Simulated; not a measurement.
**Varying the input for Be2C**

The reference input for the program (plane-wave DFT with PAW):

```yaml
crystal:
  lattice:
    - [0.0, 2.1622559729, 2.1622559729]
    - [2.1622559729, 0.0, 2.1622559729]
    - [2.1622559729, 2.1622559729, 0.0]
  atoms:
    - { symbol: Be, position: [0.75, 0.75, 0.75] }
    - { symbol: Be, position: [0.25, 0.25, 0.25] }
    - { symbol: C, position: [0.0, 0.0, 0.0] }
basis:
  ecutwfc: 420
kpoints:
  mp_grid: { grid: [10, 10, 10] }
hamiltonian:
  xc: pbe
scf:
  occupations: { method: gaussian, width: 0.1 }
output:
  forces: true
  stress: true
  eigenvalues: true
```

Command:

```bash
dft run input.yaml --threads 1 --pin off --max-ram 1331MiB --backend cpu --events-out ev --progress --plain --runs-dir out
```

The run converges in 6 SCF iterations on 47 irreducible k-points: pressure 0.55 GPa, gap on the sampled k-points 1.17 eV.

The inputs are trials, many of them unsound on purpose. Their numbers show the effect of the settings and aren't properties of the material. Each trial's input is given as a difference from the reference's; energies are extrapolated to zero smearing where there is one, and pressure is positive in compression.

Trial 1:

```diff
 basis:
+  ecutrho_ratio: 2
 scf:
-  occupations: { method: gaussian, width: 0.1 }
+  occupations: { method: methfessel_paxton, width: 0.12 }
+  max_iter: 80
```

What happens?

The run converges in 5 SCF iterations on 47 irreducible k-points: energy 0.44 meV per atom below the reference, pressure 0.61 GPa, gap on the sampled k-points 1.17 eV. It warns that the density cutoff lies under the recommended one.

Trial 2 (volume scaled):

```diff
 crystal:
   lattice:
-    - [0.0, 2.1622559729, 2.1622559729]
-    - [2.1622559729, 0.0, 2.1622559729]
-    - [2.1622559729, 2.1622559729, 0.0]
+    - [0.0, 1.9352934378, 1.9352934378]
+    - [1.9352934378, 0.0, 1.9352934378]
+    - [1.9352934378, 1.9352934378, 0.0]
 kpoints:
-  mp_grid: { grid: [10, 10, 10] }
+  mp_grid: { grid: [2, 2, 2] }
 scf:
-  occupations: { method: gaussian, width: 0.1 }
+  occupations: { method: fermi_dirac }
+  mixing: { preconditioner: kerker_dos }
+  max_iter: 53
```

What happens?

The run converges in 6 SCF iterations on 3 irreducible k-points: energy 1.62 eV per atom above the reference, pressure 145 GPa.

Trial 3:

```diff
 basis:
-  ecutwfc: 420
+  ecutwfc: 380
 kpoints:
-  mp_grid: { grid: [10, 10, 10] }
+  mp_grid: { grid: [5, 9, 4] }
 hamiltonian:
-  xc: pbe
+  xc: revpbe
 scf:
-  occupations: { method: gaussian, width: 0.1 }
+  occupations: { method: gaussian, width: "0.005 Ry" }
+relax:
+  adjacent_minimum: "off"
+  f_tol: 0.02
+  max_steps: 10
+  cell: { fix: [shape] }
```

What does the program give?

The relaxation ends after 6 steps and 27 SCF iterations, 1.63 meV per atom in free energy under its start, at 6.87 Å³/atom: pressure 0.01 GPa, gap on the sampled k-points 1.38 eV. It warns that the cutoff lies under the recommended one, 420 eV for these potentials; that the mesh lowers the symmetry.

Trial 4:

```diff
 crystal:
   atoms:
-    - { symbol: C, position: [0.0, 0.0, 0.0] }
+    - { symbol: C, position: [0.0, 0.0, 0.0], spin: 1.0 }
 basis:
-  ecutwfc: 420
+  ecutwfc: "10 Ha"
 hamiltonian:
-  xc: pbe
+  xc: revpbe
 scf:
+  lower_state_search: "off"
 output:
+  populations: true
+magnetization:
+  spin_polarized: true
+  magnetic_field: 1
```

How does this run end?

The run converges in 14 SCF iterations on 47 irreducible k-points: pressure 3.71 GPa, gap on the sampled k-points 1.06 eV, cell moment 0.00 μB (in the typed magnetic field). It warns that the cutoff lies under the recommended one, 420 eV for these potentials; that the starting moments were lost.

Trial 5 (origin moved):

```diff
 crystal:
   atoms:
-    - { symbol: Be, position: [0.75, 0.75, 0.75] }
-    - { symbol: Be, position: [0.25, 0.25, 0.25] }
-    - { symbol: C, position: [0.0, 0.0, 0.0] }
+    - { symbol: Be, position: [1.583, 1.261, 1.51] }
+    - { symbol: Be, position: [1.083, 0.761, 1.01] }
+    - { symbol: C, position: [0.833, 0.511, 0.76] }
 kpoints:
-  mp_grid: { grid: [10, 10, 10] }
+  mp_grid: { grid: [8, 8, 8] }
 scf:
+  eigensolver: { real_solve: false }
+  max_iter: 70
```

What does the program give?

The run converges in 6 SCF iterations on 29 irreducible k-points: energy 0.15 meV per atom above the reference, pressure 0.54 GPa, gap on the sampled k-points 1.17 eV.

Trial 6:

```diff
 crystal:
   lattice:
-    - [0.0, 2.1622559729, 2.1622559729]
-    - [2.1622559729, 0.0, 2.1622559729]
-    - [2.1622559729, 2.1622559729, 0.0]
+    - [0.0028842102, 2.1510413868, 2.1741352166]
+    - [2.1695992921, 0.0224905058, 2.1545289209]
+    - [2.1729943515, 2.1348301505, 0.0190954465]
 basis:
-  ecutwfc: 420
+  ecutwfc: 40
 scf:
+  n_extra_bands: 2000
+  eigensolver: { kind: davidson }
+  max_iter: 88
```

How does this run end?

The program refuses the input:

```text
Error: inconsistent input (scf.n_extra_bands, basis.ecutwfc, kpoints): n_bands = 2004 exceeds the smallest per-k basis n_pw = 6 (k-point 51, counted from 0 among those solved) — raise basis.ecutwfc or lower scf.n_extra_bands
```

Next try, with these keys changed back:

```diff
 scf:
-  n_extra_bands: 2000
```

The run converges in 8 SCF iterations on 504 irreducible k-points: energy 8.96 eV per atom above the reference, pressure -44.27 GPa (unreliable at so low a cutoff), largest force 0.489 eV/Å (unreliable too), gap on the sampled k-points 0.33 eV. It warns that the cutoff lies under the recommended one, 420 eV for these potentials.

Wall time of the runs with 3 atoms in the input, where recorded: PBE single point (5 runs), 0.68 to 2.4 s each; revPBE single point, 3.4 s; revPBE cell relaxation, 13 s. They ran on one thread (processor not recorded). Each time covers all that its run computed. The program was a development build.
